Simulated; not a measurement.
This script for a scan of the Hubbard U of IrO2, space group P4_2/mnm with the program through its Python package holds a mistake.

`plus_u.py`
```python
import dft as az
import numpy as np


def count_gap(report):
    # lowest empty less highest filled band, counting bands; zero where they overlap
    return max(report.get("gap_by_band_count_ev") or 0.0, 0.0)

vectors = np.array([
    [4.5051, 0.0, 0.0],
    [0.0, 4.5051, 0.0],
    [0.0, 0.0, 3.1586],
])
structure = (
    az.Lattice.of(vectors)
    .atom("Ir", (0.0, 0.0, 0.0))
    .atom("Ir", (0.5, 0.5, 0.5))
    .atom("O", (0.3077, 0.3077, 0.0))
    .atom("O", (0.1923, 0.8077, 0.5))
    .atom("O", (0.6923, 0.6923, 0.0))
    .atom("O", (0.8077, 0.1923, 0.5))
)

setup = (
    structure.calculation()
    .functional("PBE")
    .basis(16 * az.rydberg)
    .kpoints(5, 5, 7)
    .occupations("cold", width=0.05)
    .scf(tolerance=1e-09)
    .band_table()
)
rows = []
for u in [2.0, 4.0, 6.0, 8.0]:
    report = setup.hubbard("Ir", "d", u_eff=u).run(threads=1).report
    shell = report["hubbard"]["n_scf"]
    rows.append((u, count_gap(report), sum(shell) / len(shell), report["n_iterations"]))
lines = [",".join(["U_eff eV", "gap by band count eV", "Ir d occupation (projector)", "iterations"])] + [",".join(f"{v:.4f}" if isinstance(v, float) else str(v) for v in row) for row in rows]
print("\n".join(lines))
with open("plus_u.csv", "w") as handle:
    handle.write("\n".join(lines) + "\n")
print("eigenvalues of the first occupation matrix at the last U, by spin:")
for channel in report["hubbard"]["n_eig"][0]:
    print("  ", " ".join(f"{n:.3f}" for n in channel))
```

```console
$ python plus_u.py
Traceback (most recent call last):
  File "plus_u.py", line 27, in <module>
    .basis(16 * az.rydberg)
                ^^^^^^^^^^
  ...
dft.errors.NameNotExported: module 'dft' has no attribute 'rydberg'
```
(Library frames cut from the traceback.)

Find the fault and give the corrected script.

The fault: the package has no unit of that spelling. The change:

```diff
--- before
+++ after
@@ -26,3 +26,3 @@
     .functional("PBE")
-    .basis(16 * az.rydberg)
+    .basis(16 * az.Ha)
     .kpoints(5, 5, 7)
```

With that change:

Running `python plus_u.py` prints:
```text
U_eff eV,gap by band count eV,Ir d occupation (projector),iterations
2.0000,0.0000,7.0864,10
4.0000,0.0000,7.0998,10
6.0000,0.0000,7.1099,10
8.0000,0.0000,7.1157,10
eigenvalues of the first occupation matrix at the last U, by spin:
   0.368 0.391 0.875 0.938 0.987
```

Caveats:
- The run is spin-unpolarised.
- The mesh is modest for a metal, so energies can be off by several to tens of meV an atom and pressures by half a GPa or more; differences at equal mesh fare better.
- A gap by band count of zero or less means overlapping bands, a metal.
- A Hubbard U without spin forces both spins into the same orbitals, which can open a gap or pick a state that a spin-polarised run wouldn't.
- The starting cell is as deposited in a crystallographic database; the results hold for this polymorph, which needn't be the stable one.
- Levels are Kohn-Sham eigenvalues on this mesh, without spin-orbit coupling.
- Shell occupations and the effect of U depend on the projectors; a run with no .spin step is spin-unpolarised, and each U may end in a state that isn't the lowest.
- Run time: 15 s on 1 thread of Arm Neoverse V1 (shared host), peak memory 0.41 GiB.
